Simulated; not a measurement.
Here is a calculation.

input.yaml

```yaml
crystal:
  lattice:
    - [0.0, 3.095, 3.095]
    - [3.095, 0.0, 3.095]
    - [3.095, 3.095, 0.0]
  atoms:
    - { symbol: Sb, position: [0.0, 0.0, 0.0] }
    - { symbol: "Y", position: [0.5, 0.5, 0.5] }
kpoints:
  mp_grid: { grid: [8, 8, 8] }
  band_path:
    path:
      - [0.0, 0.0, 0.0]
      - [0.5, 0.0, 0.5]
      - [0.5, 0.25, 0.75]
      - [0.375, 0.375, 0.75]
      - [0.0, 0.0, 0.0]
      - [0.5, 0.5, 0.5]
      - [0.625, 0.25, 0.625]
      - [0.5, 0.25, 0.75]
    npoints: 8
scf:
  occupations: { method: fermi_dirac, width: 0.05 }
hamiltonian:
  xc: pbesol
  pseudopotentials: { kind: all_electron, lapw: { basis_error: 0.001 } }
output:
  forces: true
  stress: true
  eigenvalues: true
```

Potentials or basis: all-electron LAPW, scalar-relativistic.

Command:

```console
$ dft run input.yaml --threads 1 --pin off --max-ram 3072MiB --backend cpu --events-out ev --progress --plain --runs-dir out
```

Q: What does it give for the band gap along the path?

A: None (metal or under the smearing width).

Q: Predict the pressure.

A: -2.1 GPa.

Levels at the corners of the path, in eV from the Fermi level:
```tsv
point	band 21	band 22	band 23	band 24	band 25	band 26	band 27	band 28	band 29	band 30
Γ	-22.75	-9.85	0.75	0.75	0.75	1.09	1.09	1.09	1.71	1.71
X	-22.78	-8.70	-2.88	-0.72	-0.72	-0.45	2.54	2.87	3.56	3.56
W	-22.77	-8.48	-2.40	-2.40	-2.22	2.33	2.33	2.76	3.56	4.00
K	-22.77	-8.52	-2.66	-2.66	-1.31	1.04	3.13	3.51	3.57	3.95
Γ	-22.75	-9.85	0.75	0.75	0.75	1.09	1.09	1.09	1.71	1.71
L	-22.74	-8.40	-4.19	-1.76	-1.76	2.90	2.90	3.14	3.33	6.08
U	-22.77	-8.52	-2.66	-2.66	-1.31	1.04	3.13	3.51	3.57	3.95
W	-22.77	-8.48	-2.40	-2.40	-2.22	2.33	2.33	2.76	3.56	4.00
```

Caveat: spin-orbit coupling is left out, which moves the levels of the heavy elements.

Timing: the PBEsol band structure behind this (2 atoms in its input) took 19 s of wall time on one thread of Arm Neoverse N1, with a peak memory of 0.3 GiB. The host was shared, and the program was a development build.
